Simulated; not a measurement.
CaF2 (started from an entry of an open crystallographic database), relaxed with r2SCAN in a plane-wave code. Space group Fm-3m (No. 225), cubic; a = 5.439 Å in the conventional setting, 13.41 Å³ an atom. Ca has 8 F at 2.36 Å; F has 4 Ca at 2.36 Å.

The axes x, y and z are those of this cell:
```
Ca F
1.0
     0.00000    2.71959    2.71959
     2.71959    0.00000    2.71959
     2.71959    2.71959    0.00000
Ca F
1 2
Cartesian
  0.0000 0.0000 0.0000
  1.3598 1.3598 1.3598
  4.0794 4.0794 4.0794
```

Unstrained: The PBE gap is indirect, 7.376 eV (X to Γ), below the direct gap of 7.633 eV at Γ. The r2SCAN gap is indirect, 8.032 eV (X to Γ), below the direct gap of 8.293 eV at Γ. HSE06 gives an indirect gap of 9.449 eV, from X to Γ; the least direct gap is 9.719 eV at Γ. Meshes: PBE 8×8×8, r2SCAN 8×8×8, HSE06 6×6×6. Strains are changes of length per length, and xy shears are angles. After each strain the atoms were relaxed again with r2SCAN within the symmetry that the strain leaves, so tilts or polar shifts that break it weren't tested; points keep the names that they have in the unstrained zone. Calculated for a static, non-magnetic cell.

Task: Estimate what uniaxial -4.19 % along z, other directions held does to the gap.

Result: PBE: the gap goes from 7.376 to 7.415 eV (+0.039 eV); the X points, equivalent before, split by 257 meV, and the valence top lies at those like (1/2, 1/2, 0). r2SCAN: the gap goes from 8.032 to 8.066 eV (+0.034 eV); the X points, equivalent before, split by 260 meV, and the valence top lies at those like (1/2, 1/2, 0). HSE06: the gap goes from 9.449 to 9.509 eV (+0.060 eV); the X points, equivalent before, split by 253 meV, and the valence top lies at those like (1/2, 1/2, 0). The r2SCAN energy rises by 13.4 meV an atom.

Task: Apply uniaxial +0.85 % along x, other directions held. How far does the gap move, against the unstrained cell?

Result: PBE: the gap goes from 7.376 to 7.308 eV (-0.068 eV). r2SCAN: the gap goes from 8.032 to 7.963 eV (-0.069 eV). HSE06: the gap goes from 9.449 to 9.378 eV (-0.071 eV). The r2SCAN energy rises by 0.5 meV an atom.

Task: Apply xy shear, engineering strain (angle) -2.51 %. How far does the gap move, against the unstrained cell?

Result: PBE: the gap goes from 7.376 to 7.377 eV (+0.001 eV). r2SCAN: the gap goes from 8.032 to 8.033 eV (+0.001 eV). HSE06: the gap goes from 9.449 to 9.450 eV (+0.001 eV). The r2SCAN energy rises by 0.9 meV an atom.

Task: One strain changed the r2SCAN stress by xx -5.40, yy -5.40, zz -0.01 GPa (compression positive) and the gap by -0.482 eV (PBE), -0.485 eV (r2SCAN), -0.495 eV (HSE06). Which kind of strain was it, and roughly how large?

Result: Epitaxial +3.07 % in the xy plane, free normal strain -1.57 %. The pattern of the stress gives the kind; the size needs the stiffness, so it is an estimate.

The meshes of the hybrids are coarse, so their gaps aren't converged to the digits shown.

Wall time of the runs with 3 atoms in the input: PBE single point (5 runs), 0.5 to 1.1 s each; r2SCAN single point (5 runs), 0.97 to 2.2 s each; HSE06 single point (5 runs), 14 to 23 s each. They ran on 4 threads of Arm Neoverse V2. Launch command: `dft run input.yaml --threads 4 --pin off --max-ram 4608MiB --backend cpu --events-out ev --progress --plain --runs-dir out`. This isn't a like-for-like benchmark. The hosts were shared, and the program was a development build.
